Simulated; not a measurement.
YSb: changes ranked by their effect on the pressure

```
CELL_PARAMETERS angstrom
0.00000 3.10579 3.10579
3.10579 0.00000 3.10579
3.10579 3.10579 0.00000
ATOMIC_POSITIONS crystal
Y 0.50000 0.50000 0.50000
Sb 0.00000 0.00000 0.00000
```

Atoms are numbered in the order listed.

Structure from Materials Project entry mp-215 (possibly hypothetical), not relaxed further.

These are results of DFT, PBE, all-electron LAPW, scalar-relativistic, not measurements.

Sampling and basis: a Γ-centred 10×10×10 k mesh, Fermi–Dirac smearing of 0.05 eV, basis error target 0.25 meV/atom, no spin polarisation.

Spin–orbit coupling is off unless a change turns it on.

In this reference run the pressure is -0.2 GPa (positive in compression). Each change below is made alone, on the same k mesh, with fractional coordinates held unless an atom is moved; x, y and z are the Cartesian axes.

Task: One change shifts the pressure by +1.9 GPa. Which?
A. volume scaled by 1.03
B. no relativity
C. volume scaled by 0.97
D. functional lda
E. functional r2scan
F. functional pbesol

Result: C. The others give: volume scaled by 1.03, -1.6 GPa; no relativity, +0.9 GPa; functional r2scan, +0.2 GPa; functional lda, -4.2 GPa; functional pbesol, -2.5 GPa.

Time and hardware: 7 timed runs behind this (inputs of 2 atoms) needed 16 to 36 s of wall time each (median 18 s), on one thread (processor not recorded). The program was a development build.
